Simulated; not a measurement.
# LiF with Ag replacing Li, one structure, two calculations

Cell: a supercell of LiF (rock salt type, Fm-3m) built from a structure deposited in the COD, with the ions relaxed around the defect (PBE).

Space group Fm-3m (No. 225); a = 12.0840 Å.

```csv
site,Wyckoff,site symmetry,x,y,z
Ag,4a,m-3m,0.0000,0.0000,0.0000
Li2,48h,m.m2,0.1696,0.1696,0.0000
Li5,32f,.3m,0.3338,0.1662,0.1662
Li15,24e,4m.m,0.5000,0.5000,0.3376
F28,32f,.3m,0.1664,0.1664,0.1664
F30,24e,4m.m,0.5000,0.5000,0.1871
F32,48i,m.m2,0.5000,0.3333,0.3333
F41,4b,m-3m,0.5000,0.5000,0.5000
```

One atom of each set is listed; the run and its k-mesh use a cell of 54 atoms with edges of 8.54, 8.54, 8.54 Å.

First run. All values are calculated (DFT, PBE, plane waves and PAW, scalar-relativistic, 420 eV cutoff, Γ-centred 3×3×3 k-points, Fermi–Dirac smearing 0.01 eV), not measured.

| site | V_zz (10²¹ V/m²) | η |
| --- | --- | --- |
| Ag | 0.00 | – |
| Li2 | 0.061 | 0.79 |
| Li15 | -0.058 | 0.00 |
| F28 | 0.24 | 0.00 |
| F30 | 1.76 | 0.00 |
| F32 | -1.21 | 0.33 |

Second run. The same atoms and settings, except that the functional is r2SCAN and the cutoff is 500 eV.

(1) Given the first result, estimate the second.

## Answers

(1) 

| site | V_zz | η | change of V_zz |
| --- | --- | --- | --- |
| Ag | 0.00 | – | 0.00 |
| Li2 | 0.066 | 0.77 | +0.01 |
| Li15 | -0.057 | 0.00 | 0.00 |
| F28 | 0.26 | 0.00 | +0.02 |
| F30 | 1.30 | 0.00 | -0.46 |
| F32 | -1.27 | 0.32 | -0.06 |

The largest change of V_zz is on F30, from 1.76 to 1.30. In per cent, |V_zz| changes by -26 to +5 on F (all sites that start above 0.5). Other sites with |V_zz| of 0.02 or less aren't listed.

The defect repeats with the cell of 54 atoms, so it feels its images: sites between two images don't show the values beside a lone defect, and zeros or small values of η there can come from the images' arrangement. The relaxation keeps the site symmetry m-3m of the start, so the impurity can't leave its site; a start off the site could end lower. Without spin–orbit coupling (the program notes it for Ag) the gradients can shift by some per cent, and by up to a factor of two, as the program warns. With these PAW files V_zz is typically within 2 to 3 % of all-electron values, but misses above 10 % occur on Li.
For the first run: The cell keeps the host's lattice, where the PBE pressure is 6 GPa.

Time and hardware: of two timed runs behind this (inputs of 54 atoms), the shorter took 1.8 min of wall time and the longer 2.9 min, on one thread of Arm Neoverse V1. Launch command: `dft run input.yaml --threads 1 --pin off --max-ram 3072MiB --backend cpu --events-out ev --progress --plain --runs-dir out`. The machines were shared with other jobs. The program was a development build.
